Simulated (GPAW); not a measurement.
# GaAs: dielectric tensor with PBE

The system is GaAs.

```
As Ga
1.0
     3.99359    0.00000    0.00000
    -1.99680    3.45855    0.00000
     0.00000    0.00000    6.58611
As Ga
2 2
Direct
  0.66667 0.33333 0.87402
  0.33333 0.66667 0.37402
  0.66667 0.33333 0.49998
  0.33333 0.66667 0.99998
```

Measurements of this composition are mostly on another form, of space group No. 216.

```yaml
Program: GPAW 26.7.0
Task: dielectric tensor
Functional: PBE
Potentials_or_basis: GPAW PAW data sets (gpaw-data 1.2.1)
Cutoff: 450 eV
Basis: pw
k_mesh: 6 × 6 × 4
Occupations: fermi-dirac, width 0.001 eV
Spin: no spin polarisation
Response_ecut: 80 eV
Maxiter: 150
Response_k_mesh: 19 × 19 × 10
Response_bands: 48
Kernels: "[\"RPA\", \"ALDA\", \"LR0.1\"]"
Coarser_k_mesh: 14 × 14 × 7
```

```json
{"Band gap on the k mesh": "0.53 eV, direct", "Electronic dielectric tensor (diagonal)": "12.12, 12.12, 12.01"}
```

Electronic dielectric tensor:
```
12.12  0.00  0.00
 0.00 12.12  0.00
 0.00  0.00 12.01
```

Run time: 13 min on 1 thread of Intel(R) Xeon(R) Platinum 8488C (Sapphire Rapids), on a shared host, peak memory 2.3 GiB.

Caveat: the dielectric constant isn't converged in the k mesh; the gap is small at this level, which inflates the dielectric constant; the long-wavelength limit can be off by a per cent or two; an odd mesh through Γ misses points on the zone boundary, where band edges often lie.
